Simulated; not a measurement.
A crystal relaxed with r2SCAN has space group I4_1/a:1 (No. 88) and a = 5.257 Å, c = 10.987 Å.

```
atom  site       x       y       z
  Ca    4b  0.5000  0.5000  0.0000
  Xx    4a  0.0000  0.0000  0.0000
   F   16f  0.2595  0.1795  0.0893
```

The r2SCAN gap is direct at Γ: 6.05 eV. With HSE06 the gap is 7.76 eV and direct, at Γ. Meshes: r2SCAN 8×8×8, HSE06 4×4×4.

Question: Which element is Xx?
A. Cd
B. Hg
C. Mg
D. Zn

Answer: D. Xx is Zn: CaZnF4 (started from an entry of an open crystallographic database). Ca is surrounded by 8 F at 2.32–2.37 Å; Zn is surrounded by 4 F at 1.93 Å; F is surrounded by 1 Zn at 1.93 Å and 2 Ca at 2.32–2.37 Å.

(Simulation; spin polarisation is off.)

The meshes of the hybrids are coarse, so their gaps aren't converged to the digits shown.

Timing: 7 timed runs behind this (inputs of 12 atoms) needed 28 s to 6.2 min of wall time each (median 91 s), on 4 threads of Arm Neoverse N1. The hosts were shared with other jobs. The program was a development build.
